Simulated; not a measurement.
Runs of the program on ZnSe (Stilleite). It takes space group F-43m (No. 216, cubic). Conventional cell: a = 5.668 Å, b = 5.668 Å, c = 5.668 Å, α = 90.00°, β = 90.00°, γ = 90.00°. Se (site symmetry -43m) has 4 Zn at 2.45 Å as nearest neighbours. Zn (site symmetry -43m) is surrounded by 4 Se at 2.45 Å.

```tsv
task	level	cell	cutoff (eV)	gap on the mesh (eV)	pressure (GPa)	relaxed volume (Å³/atom)
relaxation of cell and atoms	BLYP+D3(BJ)	relaxed	-	1.26	0.0	22.63
relaxation of cell and atoms	revPBE+D4	relaxed	-	(b)	0.0	(c)
relaxation of cell and atoms	PBEsol+D3(BJ)	relaxed	-	1.37	0.0	21.67
band structure	r2SCAN	as given	311	1.87	0.0	-
band structure	LDA	as given	311	(a)	-3.4	-
```

Alike in all rows: potentials or basis all-electron LAPW, scalar-relativistic; no spin polarisation; k mesh 8 × 8 × 8; smearing fermi-dirac 0.05 eV; basis error allowed 0.001 eV/atom.

**Question.** Estimate the missing entries.

**Answer.** (a) 1.03; (b) 1.46; (c) 22.47.

A k mesh can miss the band edges, and the runs leave out spin-orbit coupling on Se.

Runs at the PBE level aren't shown here.

Timing: 5 timed runs behind this (inputs of 2 atoms) needed 28 to 64 s of wall time each (median 46 s), on one thread of Intel Xeon at 2.5 GHz (Skylake/Cascade Lake). Among them: LDA band structure, 28 s; PBEsol+D3(BJ) cell relaxation, 64 s. Each time covers all that its run computed. The hosts were shared, and the program was a development build.
